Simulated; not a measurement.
# CaCo2P2 (I4/mmm): further runs on one cell, part 2 of 2

Aim: for CaCo2P2 (I4/mmm) in the cell below, make these runs: field gradients and densities at the nuclei; the cell as listed in the source, atoms relaxed.

DFT PBE, scalar-relativistic, plane waves, PAW. Earlier steps stand in the parts before.

### 3 The cell as listed in the source

File input.yaml:

```yaml
crystal:
  lattice:
    - [3.845522476, 0.0, 0.0]
    - [0.0, 3.845522476, 0.0]
    - [0.0, 0.0, 9.5198834072]
  atoms:
    - { symbol: Ca, position: [0.0, 0.0, 2.751e-06] }
    - { symbol: Co, position: [0.5, 0.0, 0.25], spin: 0.6 }
    - { symbol: Co, position: [0.0, 0.5, 0.25], spin: 0.6 }
    - { symbol: P, position: [0.0, 0.0, 0.632214319] }
    - { symbol: P, position: [0.0, 0.0, 0.3677854101] }
    - { symbol: Ca, position: [0.5, 0.5, 0.499997249] }
    - { symbol: Co, position: [1.0, 0.5, 0.75], spin: -0.6 }
    - { symbol: Co, position: [0.5, 1.0, 0.75], spin: -0.6 }
    - { symbol: P, position: [0.5, 0.5, 1.1322145899] }
    - { symbol: P, position: [0.5, 0.5, 0.867785681] }
basis:
  ecutwfc: 420
  ecutrho_ratio: 4
kpoints:
  mp_grid: { grid: [10, 10, 4] }
hamiltonian:
  xc: pbe
scf:
  occupations: { method: gaussian, width: 0.05 }
output:
  forces: true
  stress: true
  eigenvalues: true
  populations: true
  efg:
    contact_densities: true
    quadrupole_moments_barn: { Ca: -0.0408, Co: 0.42 }
magnetization:
  spin_polarized: true
relax:
  f_tol: 0.01
  max_steps: 40
```

Started as:

```bash
> dft run input.yaml --threads 2 --pin off --max-ram 5120MiB --backend cpu --events-out ev --progress --plain --runs-dir out
```

The log of the run:

```text
Warning: output.stress: scf.convergence.dr2_threshold = 1e-7 eV (the SCF's general default) is looser than the 1e-9 eV advised for a printed stress (1e-10 eV for each atom of the cell: 10). What an SCF threshold leaves in a stress goes as its square root, and in the free energy as the threshold itself, and one threshold admits the most on a small cell: of the crystals measured, under no hybrid functional and no lock of the moments, on runs that ended without the residual-converged pass, on stresses that held no estimate of that error, the worst erred by over 100 MPa in a component at 1e-7 eV an atom and by under 5 at 1e-10. Every solve of this run answers to scf.convergence.dr2_threshold, and the tensor of one is reported: a single SCF on the reported geometry and on this run's grids (its basis.xc_grid and basis.ecutrho_ratio typed), with scf.convergence.dr2_threshold at 1e-9 eV or tighter, prints it and tightens no other solve. Else set scf.convergence.dr2_threshold to 1e-9 eV or tighter. The threshold is an SCF's pass mark: one that does not reach it within its budget of iterations ends unconverged, or closes short of it on a stop that the run arms, and scf.convergence.dr2_threshold's page says what that costs each kind of run
Warning: RAYON_NUM_THREADS=2 ignored (pool sized by the plan → 2); use --threads N
Engine: dft, x86_64-unknown-linux-gnu
Pseudopotentials: kind: paw
Pseudopotential: Ca, paw, valence charge 10, recommended cutoff 420 eV (normal), Ca.paw
Pseudopotential: Co, paw, valence charge 17, recommended cutoff 420 eV (normal), Co.paw
Pseudopotential: P, paw, valence charge 5, recommended cutoff 420 eV (normal), P.paw
Functional definition: PBE
  parameter kappa = 0.804
  parameter beta = 0.06672455060314922
  exchange = pbe_x(kappa = kappa, mu = beta*pi^2/3)
  correlation = pbe_c(beta = beta)
Crystal: 10 atoms, lattice volume = 140.780 Å³
Basis set: ecut = 420 eV, 2751 PW (Γ), exchange–correlation on 54×54×128 points (8 copies of the dense FFT grid, shifted against one another)
Bands: 67, of which v1, the nominal top of the filled ones, is band 54 counted from 1 (53 counted from 0)
Symmetry: 16 space group operations
Space group: P4/nmm (ITA 129), of the structure as read, at distance tolerance 5.2e-5 Å
k-points: 63 of 400
Non-local potential: Ca, projectors of the file, l = 0: 3, l = 1: 2, l = 2: 2
Non-local potential: Co, projectors of the file, l = 0: 3, l = 1: 2, l = 2: 3, l = 3: 1
Non-local potential: P, projectors of the file, l = 0: 2, l = 1: 2, l = 2: 2
PAW form: soft (Blöchl's): semilocal exchange-correlation on the pseudo side does not see the compensation charge
PAW one-centre angular grid: Ca, 110 points (default); XC on 64 Gauss nodes
PAW one-centre angular grid: Co, 590 points (default); XC on 64 Gauss nodes
PAW one-centre angular grid: P, 110 points (default); XC on 64 Gauss nodes
Initial density: superposition of atomic densities (chi_scale 0.1, normalization cell, long waves kept (reshape's long-wave potential 0.00 eV rms))
Starting moments: Σ|m| = 2.4 μB on 4 of 10 sites
Initial wavefunctions: pseudopotential atomic-orbital guess
Functional: x = pbe(κ = 0.804, μ = 0.2195149727645171), c = pbe(β = 0.06672455060314922)
the translation (0.5, 0.5, 0.5) carries every atom to within crystal.symmetry.tolerance of an atom of its element with the starting moment reversed, but both spin channels are solved: the dense FFT box has an odd point count along it
SCF iter   1: F=—  HF=-27174.554003 eV  |F-HF|=—  |Δ(HF+E_count)|=         —  Δρ=9.60e-2 (↑9.60e-2 ↓9.59e-2)  dr2=3.98e1  dr2_m=1.07e-1  M=-0.001 μB ∫|m|=1.984 μB  β_m=0.30  ethr=3.10e-3  ⟨swp⟩=8.4  Hψ=38800  notcnv=0  defer=28
Mixer restart at iter 1: flushing history
preconditioner: auto → Kerker (q_TF=auto, 2.610 Å⁻¹)  [metal: Δε(μ)=0.008 eV  Ē_g=9.710 eV  σ=0.050 eV  W_gap=0.09  n_scr=46 (ndim 8)  ℏωp=26.6 eV  f_vac=0.000  D(μ)=11.82/eV (n_scr^D=158)]
spin=Collinear: Kerker preconditioning applied to the charge; magnetization (m = ρ↑ − ρ↓) channel mixes plain (no charge-response kernel on spin).
SCF iter   2: F=—  HF=-27162.007750 eV  |F-HF|=—  |Δ(HF+E_count)|=    1.25e1  Δρ=1.82e-2 (↑1.82e-2 ↓1.82e-2)  dr2=1.45e0  dr2_m=9.26e-2  M=0.000 μB ∫|m|=2.307 μB  β_m=0.30  ethr=3.10e-3  ⟨swp⟩=3.3  Hψ=18289  notcnv=0  defer=824
SCF iter   3: F=—  HF=-27164.279655 eV  |F-HF|=—  |Δ(HF+E_count)|=    2.27e0  Δρ=1.55e-2 (↑1.55e-2 ↓1.55e-2)  dr2=7.98e-1  dr2_m=6.90e-2  M=0.000 μB ∫|m|=2.348 μB  β_m=0.62  ethr=1.34e-3  ⟨swp⟩=2.0  Hψ=12249  notcnv=0  defer=868
SCF iter   4: F=—  HF=-27168.913817 eV  |F-HF|=—  |Δ(HF+E_count)|=    4.63e0  Δρ=2.08e-2 (↑2.08e-2 ↓2.08e-2)  dr2=2.22e0  dr2_m=1.44e-2  M=0.000 μB ∫|m|=2.431 μB  β_m=0.81  ethr=7.39e-4  ⟨swp⟩=3.3  Hψ=15087  notcnv=0  defer=868
SCF iter   5: F=—  HF=-27169.717185 eV  |F-HF|=—  |Δ(HF+E_count)|=   8.03e-1  Δρ=4.49e-3 (↑4.47e-3 ↓4.49e-3)  dr2=8.92e-2  dr2_m=1.77e-3  M=-0.000 μB ∫|m|=2.403 μB  β_m=0.80  ethr=7.39e-4  ⟨swp⟩=3.1  Hψ=16043  notcnv=0  defer=892
SCF iter   6: F=—  HF=-27169.707981 eV  |F-HF|=—  |Δ(HF+E_count)|=         —  Δρ=2.06e-3 (↑2.06e-3 ↓1.93e-3)  dr2=4.26e-2  dr2_m=2.13e-3  M=0.001 μB ∫|m|=2.447 μB  β_m=0.80  ethr=8.26e-5  ⟨swp⟩=2.0  Hψ=12589  notcnv=0  defer=892
SCF iter   7: F=—  HF=-27169.706231 eV  |F-HF|=—  |Δ(HF+E_count)|=   1.75e-3  Δρ=1.29e-3 (↑1.08e-3 ↓1.29e-3)  dr2=1.75e-2  dr2_m=3.59e-4  M=-0.001 μB ∫|m|=2.454 μB  β_m=0.90  ethr=3.95e-5  ⟨swp⟩=1.2  Hψ=8474  notcnv=0  defer=892
SCF iter   8: F=—  HF=-27169.704852 eV  |F-HF|=—  |Δ(HF+E_count)|=   1.38e-3  Δρ=1.35e-3 (↑1.35e-3 ↓1.30e-3)  dr2=6.81e-3  dr2_m=4.17e-5  M=0.007 μB ∫|m|=2.458 μB  β_m=0.66  ethr=1.62e-5  ⟨swp⟩=2.0  Hψ=12309  notcnv=0  defer=892
SCF iter   9: F=—  HF=-27169.704274 eV  |F-HF|=—  |Δ(HF+E_count)|=   5.78e-4  Δρ=3.65e-4 (↑3.65e-4 ↓3.08e-4)  dr2=4.95e-4  dr2_m=1.19e-5  M=-0.001 μB ∫|m|=2.458 μB  β_m=0.80  ethr=6.31e-6  ⟨swp⟩=2.0  Hψ=11610  notcnv=0  defer=892
SCF iter  10: F=—  HF=-27169.704271 eV  |F-HF|=—  |Δ(HF+E_count)|=   3.04e-6  Δρ=5.43e-5 (↑5.43e-5 ↓5.17e-5)  dr2=2.04e-5  dr2_m=2.32e-7  M=0.000 μB ∫|m|=2.456 μB  β_m=0.90  ethr=4.58e-7  ⟨swp⟩=2.0  Hψ=11146  notcnv=0  defer=892
SCF iter  11: F=—  HF=-27169.704272 eV  |F-HF|=—  |Δ(HF+E_count)|=   1.07e-6  Δρ=1.95e-5 (↑1.57e-5 ↓1.95e-5)  dr2=2.28e-6  dr2_m=1.75e-8  M=0.000 μB ∫|m|=2.455 μB  β_m=0.95  ethr=1.89e-8  ⟨swp⟩=2.0  Hψ=11650  notcnv=0  defer=892
SCF iter  12: F=—  HF=-27169.704272 eV  |F-HF|=—  |Δ(HF+E_count)|=   3.38e-7  Δρ=2.13e-5 (↑1.88e-5 ↓2.13e-5)  dr2=1.84e-6  dr2_m=2.79e-9  M=0.000 μB ∫|m|=2.455 μB  β_m=0.80  ethr=2.11e-9  ⟨swp⟩=2.0  Hψ=10621  notcnv=0  defer=892
SCF iter  13: F=-27169.704271 eV  HF=-27169.704272 eV  |F-HF|=1.70e-6  |Δ(HF+E_count)|=   2.67e-8  Δρ=1.71e-5 (↑1.71e-5 ↓1.48e-5)  dr2=1.82e-6  dr2_m=1.37e-8  M=-0.000 μB ∫|m|=2.455 μB  ethr=1.70e-9  ⟨swp⟩=10.3  Hψ=40010  notcnv=0
SCF 1 converged in 13 iterations: F = -27169.704271 eV  dr2 = 1.82e-6
relax step   1: F+E_penalty+E_count = -27169.70427056 eV  Δ(F+E_penalty+E_count) = +0.000e0 eV  max|allowed force component| = 1.474e-1 eV/Å  Δτ_max = 0.0000 Å  (13 SCF iters, dr2 threshold 2.50e-6 eV, accepted)
[... 14 lines left out ...]
relax step   2: F+E_penalty+E_count = -27169.70639545 eV  Δ(F+E_penalty+E_count) = -2.125e-3 eV  max|allowed force component| = 8.933e-2 eV/Å  Δτ_max = 0.0045 Å  (7 SCF iters, dr2 threshold 1.36e-6 eV, accepted)
[... 12 lines left out ...]
relax step   3: F+E_penalty+E_count = -27169.70760891 eV  Δ(F+E_penalty+E_count) = -1.213e-3 eV  max|allowed force component| = 1.128e-2 eV/Å  Δτ_max = 0.0070 Å  (9 SCF iters, dr2 threshold 4.99e-7 eV, accepted)
[... 12 lines left out ...]
relax step   4: F+E_penalty+E_count = -27169.70762948 eV  Δ(F+E_penalty+E_count) = -2.057e-5 eV  max|allowed force component| = 1.960e-4 eV/Å  Δτ_max = 0.0017 Å  (8 SCF iters, accepted)
SCF converged after 8 iterations
Magnetization: 0.0000 μB (54.0000 up, 54.0000 down)
Absolute magnetization: 2.4247 μB (∫|ρ↑−ρ↓|, with the PAW one-centre terms)
Spin contamination: 0.9693 ħ² per cell (⟨S²⟩ above its minimum at these occupations)
Per-site moments (μB) at R_I (Å): [(1.1925276778667747e-7, 1.234030983378229), (0.5422245148808328, 0.9205344817588446), (0.5422245148808329, 0.9205344817588446), (-0.008707570737606146, 0.9205307944720961), (0.008708735463015418, 0.9205344817588446), (1.1925276740361688e-7, 1.234030983378229), (-0.5422228222608823, 0.9205307944720957), (-0.5422228222608823, 0.9205307944720957), (0.008708735463015423, 0.9205344817588446), (-0.008707570737606227, 0.9205307944720957)]
Free energy (F): -27169.707629 eV
Harris-Foulkes:  -27169.707629 eV  (|F-HF|=9.95e-9)
Internal energy: -27169.701747 eV  (E = F + TS)
E sigma→0 (E₀):  -27169.704688 eV
Entropy (-TS):   -0.005883 eV (-0.588 meV/atom)
Fermi energy:    13.657139 eV
--- Per-component energies (eV) ---
  E_band       = -1344.517528
  E_kinetic    = 2681.621240
  E_local      = -17403.886917  (includes V_loc(G=0)·N_el)
  E_nonlocal   = 2085.618841
  E_hartree    = 7421.501957
  E_xc         = -1167.837256
  E_vxc        = -1421.860206  (∫ρ·V_xc dr)
  E_paw        = -10062.843202  (= ΣΔE_a)
  E_vpaw       = -2129.029665  (= ΣTr[D̂ρ^β])
  E_aug_tail   = 0.000303  (compensation charges beyond the density's cutoff)
  E_ewald      = -10723.876713
  E_smearing   = -0.005883  (= −TS)
  E_closure    = -0.000000  (closes the sum)
  Σ components = -27169.707629   (vs F -27169.707629, Δ=0.00e0)
--- Forces (eV/Å), atoms counted from 1 ---
  atom   1  Ca    -0.00000000     0.00000000    -0.00019598
  atom   2  Co     0.00000000     0.00000000    -0.00000000
  atom   3  Co     0.00000000     0.00000000    -0.00000000
  atom   4  P      0.00000000     0.00000000    -0.00012304
  atom   5  P      0.00000000     0.00000000    -0.00010598
  atom   6  Ca    -0.00000000     0.00000000     0.00019598
  atom   7  Co     0.00000000     0.00000000     0.00000000
  atom   8  Co     0.00000000     0.00000000     0.00000000
  atom   9  P      0.00000000     0.00000000     0.00010598
  atom  10  P      0.00000000     0.00000000     0.00012304
  max |Σ_I F_I| component: 2.08e-17 eV/Å
--- Stress (GPa, compression-positive) ---
        0.785414       0.000000       0.000000
        0.000000       0.785414       0.000000
        0.000000       0.000000       1.374546
  P = ⅓ Tr σ = 0.9818 GPa (9.818 kbar)
--- PAW observables at the nuclei: V_zz in 10²¹ V/m², potentials from the cell's mean, atoms counted from 1 ---
  atom   1  Ca V_zz =    -1.048237   η = 0.0000   by run symmetry: allowed   C_q = +1.0341 MHz
            electrostatic potential = -2220.659308 V   contact ρ = 41253.579940 e/Å³   contact ρ_s (e/Å³): all electrons -0.000008, valence -0.000008
  atom   2  Co V_zz =    -1.961017   η = 0.0000   by run symmetry: allowed   C_q = -19.9152 MHz
            electrostatic potential = -3388.268882 V   contact ρ = 114688.255047 e/Å³   contact ρ_s (e/Å³): all electrons -0.050118, valence +1.354953
  atom   3  Co V_zz =    -1.961017   η = 0.0000   by run symmetry: allowed   C_q = -19.9152 MHz
            electrostatic potential = -3388.268882 V   contact ρ = 114688.255047 e/Å³   contact ρ_s (e/Å³): all electrons -0.050118, valence +1.354953
  atom   4  P  V_zz =    +5.514465   η = 0.0000   by run symmetry: allowed
            electrostatic potential = -1499.021701 V   contact ρ = 16019.065074 e/Å³   contact ρ_s (e/Å³): all electrons -0.205045, valence -0.194242
  atom   5  P  V_zz =    +5.514313   η = 0.0000   by run symmetry: allowed
            electrostatic potential = -1499.021902 V   contact ρ = 16019.065011 e/Å³   contact ρ_s (e/Å³): all electrons +0.205042, valence +0.194238
  atom   6  Ca V_zz =    -1.048237   η = 0.0000   by run symmetry: allowed   C_q = +1.0341 MHz
            electrostatic potential = -2220.659308 V   contact ρ = 41253.579940 e/Å³   contact ρ_s (e/Å³): all electrons -0.000008, valence -0.000008
  atom   7  Co V_zz =    -1.961182   η = 0.0000   by run symmetry: allowed   C_q = -19.9169 MHz
            electrostatic potential = -3388.268465 V   contact ρ = 114688.255373 e/Å³   contact ρ_s (e/Å³): all electrons +0.050089, valence -1.354978
  atom   8  Co V_zz =    -1.961182   η = 0.0000   by run symmetry: allowed   C_q = -19.9169 MHz
            electrostatic potential = -3388.268465 V   contact ρ = 114688.255373 e/Å³   contact ρ_s (e/Å³): all electrons +0.050089, valence -1.354978
  atom   9  P  V_zz =    +5.514313   η = 0.0000   by run symmetry: allowed
            electrostatic potential = -1499.021902 V   contact ρ = 16019.065011 e/Å³   contact ρ_s (e/Å³): all electrons +0.205042, valence +0.194238
  atom  10  P  V_zz =    +5.514465   η = 0.0000   by run symmetry: allowed
            electrostatic potential = -1499.021701 V   contact ρ = 16019.065074 e/Å³   contact ρ_s (e/Å³): all electrons -0.205045, valence -0.194242
--- Band table (eV; the first three rows and the last of 126) ---
  k-point 0 ↑: bands = ["-81.6300", "-81.6184", "-80.9719", "-80.9601", "-45.0652", "-45.0652", "-45.0006", "-45.0006", "-44.7450", "-44.7312", "-44.3476", "-44.3476", "-44.2815", "-44.2815", "-44.2579", "-44.2437", "-26.6081", "-26.6075", "-7.7279", "-7.7008", "-7.6828", "-7.6828", "-7.6826", "-7.6826", "0.1466", "1.3915", "1.5175", "3.5958", "6.7173", "7.7683", "9.2769", "9.2769", "9.5943", "9.5943", "9.7678", "9.7678", "10.0513", "10.0674", "10.2431", "10.2431", "10.3959", "10.8801", "11.5021", "12.2601", "12.3074", "12.4590", "12.6885", "12.6885", "12.7707", "12.8486", "13.0597", "13.0597", "13.4748", "13.9746", "14.2129", "14.9666", "14.9666", "15.1943", "15.3539", "16.4998", "16.4998", "16.8751", "17.5456", "17.5965", "17.7959", "17.9081", "18.0480"]
[... 3 lines left out ...]
--- Relaxed structure (4 steps of the walk, 4 accepted, 0 SCFs on fresh bases) ---
  F+E_penalty+E_count = -27169.70762948 eV   max|allowed force component| = 1.960e-4 eV/Å
  atoms:
    - { symbol: Ca, position: [3.6192359297332274e-37, -1.2960777315936557e-37, 3.353928756870379e-6] }
    - { symbol: Co, position: [0.5, -3.179058586927835e-38, 0.24999999999999997] }
    - { symbol: Co, position: [-6.6515687357259314e-37, 0.5, 0.24999999999999997] }
    - { symbol: P, position: [1.3400954658741949e-36, 1.6384378871089611e-37, 0.6310187028597863] }
    - { symbol: P, position: [-5.184310926374623e-37, -8.387823810124978e-37, 0.3689831470598558] }
    - { symbol: Ca, position: [0.5, 0.5, 0.499996646071243] }
    - { symbol: Co, position: [1.0, 0.5, 0.75] }
    - { symbol: Co, position: [0.5, 1.0, 0.75] }
    - { symbol: P, position: [0.5, 0.5, 1.131016852940144] }
    - { symbol: P, position: [0.5, 0.5, 0.8689812971402135] }
--- Löwdin populations: 10 sites ---
  site symbol       q [e]    m [muB]
     0     Ca      8.4593    -0.0000
     1     Co     16.7099     0.5294
     2     Co     16.7099     0.5294
     3      P      5.5067    -0.0510
     4      P      5.5068     0.0510
     5     Ca      8.4593    -0.0000
     6     Co     16.7099    -0.5294
     7     Co     16.7099    -0.5294
     8      P      5.5068     0.0510
     9      P      5.5067    -0.0510
  spilling = 0.020507 (of n_electrons = 108.000000)
```

Wall time 6.2 min (2 threads of Intel Xeon at 2.50GHz (Skylake/Cascade Lake), shared host); peak memory 1.2 GiB.

The steps of the relaxation:

| step | energy from step 1 (meV/atom) | largest force component (eV/Å) |
| --- | --- | --- |
| 1 | 0.0 | 0.147 |
| 2 | -0.2 | 0.089 |
| 3 | -0.3 | 0.011 |
| 4 | -0.3 | 0.000 |

Step 1 is the start. The run keeps the 16 symmetry operations that it found, so it can't reach a distortion that breaks them.

In short: volume 14.078 Å³/atom, pressure 0.98 GPa, a metal on this mesh, moments in the atoms' spheres Co 0.54, -0.54 μB.

| site | Vzz (10²¹ V/m²) | η | isotope | CQ (MHz) |
| --- | --- | --- | --- | --- |
| Ca1 | -1.048 | 0.00 | 43Ca | 1.03 |
| Co2 | -1.961 | 0.00 | 59Co | -19.92 |
| Co3 | -1.961 | 0.00 | 59Co | -19.92 |
| P4 | 5.514 | 0.00 | - | - |
| P5 | 5.514 | 0.00 | - | - |
| Ca6 | -1.048 | 0.00 | 43Ca | 1.03 |
| Co7 | -1.961 | 0.00 | 59Co | -19.92 |
| Co8 | -1.961 | 0.00 | 59Co | -19.92 |
| P9 | 5.514 | 0.00 | - | - |
| P10 | 5.514 | 0.00 | - | - |

### 4 Outcome

This closing draws on all 2 parts.

| quantity | value |
| --- | --- |
| largest field gradient | 5.49 × 10²¹ V/m² at P5 |
| largest field gradient (listed cell) | 5.51 × 10²¹ V/m² at P4 |
| pressure at the listed cell | 1.0 GPa |

At the listed cell this level shows 1.0 GPa: it wants a larger volume, 14.24 against 14.08 Å³/atom.
